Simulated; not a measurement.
Free-standing sheet of GaSe, cell area 12.310 Å²:

```xyz
4
Lattice="3.7701 0.0000 0.0000 -1.8851 3.2650 0.0000 0.0000 0.0000 35.5910" Properties=species:S:1:pos:R:3 pbc="T T F"
Se    0.0000    2.1767   15.3916
Ga    1.8851    1.0883   16.5733
Ga    1.8851    1.0883   19.0187
Se    0.0000    2.1767   20.2004
```

The calculation used DFT PBE+D3(BJ), scalar-relativistic, plane waves, PAW. Cutoff 420 eV; k points 12×12×1 on the computed 4-atom cell (Γ-centred); Gaussian smearing, width 0.02 eV; no spin polarisation. No periodic images along c.

In an external field along +c, atoms held, its energy changes by -9.233 meV a cell at +0.2 V/Å and by -9.232 meV at −0.2 V/Å.

Q: What dipole and polarisability along c does the sheet have?

A: ΔE = −pF − αF²/2. The odd part gives p = −[ΔE(+F) − ΔE(−F)]/(2F) = 0.0000 e·Å a cell (none within the accuracy). The even part gives α = −[ΔE(+F) + ΔE(−F)]/F² = 0.4616 e·Å²/V.

Q: What thickness does that polarisability stand for?

A: α/(ε0·A) = 0.4616 × 180.95/12.310 = 6.79 Å. For a slab of thickness t and dielectric constant ε this equals t(1 − 1/ε), so it is the thickness over which the sheet would screen the field wholly.

Q: Predict the energy change at +0.35 V/Å.

A: −p·0.35 − α·0.35²/2 = -28.28 meV; the calculation gives -28.28 meV, so the response is still linear.

The vanishing dipole follows from symmetry: a horizontal mirror plane through the midpoint of the Ga–Ga bond makes the two polar Ga–Se halves cancel. The same mirror removes every odd term in the field, so the first departure from linear response would be quartic in the energy, and the result at +0.35 V/Å shows that this term is still negligible.

The screening length of 6.79 Å exceeds the separation of the outer Se planes. The polarisable charge therefore reaches beyond the nuclei, as expected for diffuse Se lone pairs at the surfaces. Because t(1 − 1/ε) approaches t once ε is large, the perpendicular response is governed mainly by the extent of the electron cloud and only weakly by the band gap. PBE's usual underestimate of the gap should thus matter less here than for the in-plane response. For the same reason, the polarisability alone fixes neither t nor ε, and a dielectric constant quoted for the sheet would depend strongly on the thickness assigned to it.

Wall time of the runs with 4 atoms in the input: PBE+D3(BJ) single point (3 runs), 49 to 65 s each on 2 threads; PBE+D3(BJ) cell relaxation (2 runs), 2 to 2.5 min each on 1 to 2 threads. They ran on Arm Neoverse V2 or Intel Xeon at 2.5 GHz (Skylake/Cascade Lake). Launch command of the longest: `dft run input.yaml --threads 2 --pin off --max-ram 5120MiB --backend cpu --events-out ev --progress --plain --runs-dir out`. This isn't a like-for-like benchmark. The hosts were shared, and the program was a development build.
